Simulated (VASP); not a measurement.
Runs of VASP 6.6.1 on NiW7S16 (a cell with a defect). The cell holds a defect, 24 atoms: a = 6.306 Å, b = 6.306 Å, c = 12.323 Å, α = 90.00°, β = 90.00°, γ = 120.00°. 

| task | level | U | fixed moment (μB) | cell | k mesh | mesh quality | pressure (GPa) | moment (μB) | largest force (eV/Å) |
| --- | --- | --- | --- | --- | --- | --- | --- | --- | --- |
| single point | PBEsol+U | Ni d U = 7 eV | 4 | as given | 3 × 3 × 2 | coarse | 0.7 | 4.00 | 0.08 |
| single point | PBEsol+U | Ni d U = 5 eV | 2 | as given | 3 × 3 × 2 | coarse | 0.0 | 2.00 | 0.28 |
| single point | PBEsol+U | Ni d U = 5 eV | 4 | as given | 4 × 4 × 2 | not flagged | (c) | 4.00 | (b) |
| relaxation of the atoms | PBEsol+U | Ni d U = 5 eV | 4 | atoms relaxed from: atoms moved at random, drawn with an rms of 0.05 Å | 3 × 3 × 2 | coarse | 0.5 | 4.00 | 0.03 |
| single point | PBEsol | - | 4 | as given | 3 × 3 × 2 | coarse | 0.6 | 4.00 | (a) |

Alike in all rows: potentials or basis VASP PAW PBE potentials, release 64 (Ni, W_sv, S); spin collinear, ferromagnetic start; cutoff (eV) 350; smearing gaussian 0.03 eV.

Task: Fill in the values left out.

Result: (a) 0.18; (b) 0.06; (c) 0.4.

Caveats: some runs use coarse meshes; the PAW data sets were made with another functional, which shifts forces and pressure a little; the total moment is fixed, so each spin has its own Fermi level.

Wall time of the runs with 24 atoms in the input: PBEsol single point, 25 min; PBEsol+U single point (3 runs), 29 to 76 min each; PBEsol+U relaxation, 82 min. They ran on one MPI rank of Intel Xeon Platinum 8488C (Sapphire Rapids). Launch command: `mpirun -np 1 vasp_std > vasp.out`. Each time covers all that its run computed. The hosts were shared, so the times are rough.
